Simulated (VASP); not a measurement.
Runs of VASP 6.6.1 on TiO. Symmetry: P-62m, No. 189, hexagonal system. The conventional cell has a = 4.989 Å, b = 4.989 Å, c = 2.873 Å, α = 90.00°, β = 90.00°, γ = 120.00°. Ti (site symmetry -62m) is surrounded by 3 O at 1.97 Å. Ti (site symmetry -6) is surrounded by 6 O at 2.10 Å. O (site symmetry m2m) is surrounded by 5 Ti at 1.97 to 2.10 Å. The cell comes from a database or a generator and needn't be the stable form of this composition.

| task | level | potentials or basis | cell | cutoff (eV) | smearing | optimiser | other keys | gap on the mesh (eV) | pressure (GPa) | largest force (eV/Å) |
| --- | --- | --- | --- | --- | --- | --- | --- | --- | --- | --- |
| single point | RPBE | VASP PAW PBE potentials, release 64 (Ti_sv_GW, O_GW) | as given | 550 | gaussian 0.1 eV | - | - | none | 6.3 | - |
| optical spectrum | BLYP+D3 | VASP PAW PBE potentials, release 64 (Ti, O) | as given | 500 | tetrahedron | - | ISYM = 1 | none | (a) | - |
| relaxation of cell and atoms | AM05+D4 | VASP PAW PBE potentials, release 64 (Ti_sv, O) | relaxed | 700 | tetrahedron | - | ENCUT = 700 | none | 0.0 | - |
| band structure | PBE+TS | VASP PAW PBE potentials, release 64 (Ti_pv, O) | atoms moved at random, drawn with an rms of 0.02 Å | 520 | gaussian 0.05 eV | - | - | - | -6.5 | 0.46 |
| density of states | vdW-DF-cx | VASP PAW PBE potentials, release 64 (Ti_pv, O) | volume scaled by 0.88 | 520 | tetrahedron | - | - | none | 35.5 | 0.52 |
| relaxation of the atoms | RPBE | VASP PAW PBE potentials, release 54 (Ti_sv, O) | atoms relaxed from: atoms moved at random, drawn with an rms of 0.15 Å | 520 | gaussian 0.1 eV | vasp | - | none | 8.4 | 0.01 |

Alike in all rows: no spin polarisation; k mesh 6 × 6 × 9.

Question: Estimate the missing entries.

Answer: (a) 2.7.

Caveats: semilocal functionals often make such compounds metallic where correlation or magnetic order opens a gap, which also shifts bond lengths; the PAW data sets were made with another functional, which shifts forces and pressure a little (some runs); pairwise dispersion overbinds metals, which lowers pressure and volume (some runs); tetrahedron occupations give inexact forces and stress in metals (some runs); atom-pairwise D2, TS and ULG terms overbind metals (some runs).

A gap of «none» marks a metal or a gap under the smearing width.

The runs don't all hold the same shells in valence.

Time and hardware: 6 timed runs behind this (inputs of 6 atoms) took 51 s to 19 min of wall time each (median 3 min), on one MPI rank of Intel Xeon 6975P-C (Granite Rapids). For example: RPBE single point, 76 s; AM05+D4 cell relaxation, 8.5 min; RPBE relaxation, 19 min. Each time covers all that its run computed. The hosts were shared, so the times are rough.
